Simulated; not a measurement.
# ZnSe: the cost of one run

Program: an electronic-structure code. Level of theory: DFT PBEsol, scalar-relativistic, plane waves, PAW. These are calculated values, not measurements.

4 further runs of the same task are left out: 4 set aside as unsound or not needed.

### Step 1. The structure to begin with

Symmetry: P4/nmm, No. 129, tetragonal system. The conventional cell has a = 4.026 Å, b = 4.026 Å, c = 5.529 Å, α = 90.00°, β = 90.00°, γ = 90.00°. Zn (site symmetry -4m2) is surrounded by 4 Se at 2.50 Å and 4 Zn at 2.85 Å. Se (site symmetry 4mm) has 4 Zn at 2.50 Å as nearest neighbours.

As a file:

```
Zn Se
1.0
     4.02595    0.00000    0.00000
     0.00000    4.02595    0.00000
     0.00000    0.00000    5.52940
Zn Se
2 2
Cartesian
  0.0000 0.0000 0.0000
  2.0130 2.0130 0.0000
  0.0000 2.0130 1.4827
  2.0130 0.0000 4.0467
```

It goes back to an entry of the Materials Project, which need not be the stable form.

It is the result of an earlier relaxation at this level (volume 22.41 Å³/atom; gap on the mesh: 1.72 eV).

### Step 2. Plan of the line

The energy is mapped over two normal modes frozen in (zone-centre modes of the cell shown).

First coordinate, amplitude of mode 8 (151 cm⁻¹), largest displacement: 11 values from −0.173 Å. Second coordinate, amplitude of mode 12 (247 cm⁻¹), largest displacement: 11 values from −0.106 Å.

Nothing else is relaxed (the cell and all other modes fixed). Energies count from the relaxed high-symmetry cell. Points are written as (first, second).

The modes come from a phonon run on the reference cell, made beforehand.

Displacement patterns for an amplitude of 1 (Å):

```tsv
atom	x1	y1	z1	x2	y2	z2
Zn1	0.000	1.000	0.000	0.000	0.000	1.000
Zn2	0.000	1.000	0.000	0.000	0.000	1.000
Se3	0.000	-0.828	0.000	0.000	0.000	-0.828
Se4	0.000	-0.828	0.000	0.000	0.000	-0.828
```

### Step 3. Grid point (−0.173 Å, 0.000 Å)

File input.yaml:

```yaml
crystal:
  lattice:
    - [4.0259492909, 0.0, 0.0]
    - [0.0, 4.0259492909, 0.0]
    - [0.0, 0.0, 5.5294047555]
  atoms:
    - { symbol: Zn, position: [0.0, -0.0429712318, 0.0] }
    - { symbol: Zn, position: [0.5, 0.4570287682, 0.0] }
    - { symbol: Se, position: [0.0, 0.5355758333, 0.2681449472] }
    - { symbol: Se, position: [0.5, 0.0355758333, 0.7318550528] }
basis:
  ecutwfc: 520.0
kpoints:
  mp_grid: { grid: [8, 8, 6] }
hamiltonian:
  xc: pbesol
scf:
  occupations: { method: gaussian, width: 0.05 }
output:
  forces: true
  stress: true
  eigenvalues: true
```

Launch:

```console
> dft run input.yaml --threads 2 --pin off --max-ram 4096MiB --backend cpu --events-out ev --progress --plain --runs-dir out
```

**Question.** How long does this run take on 2 threads of Intel Xeon 6975P-C (Granite Rapids), shared host, and how much memory does it need?

About 7.9 s, with a peak of 0.61 GiB.
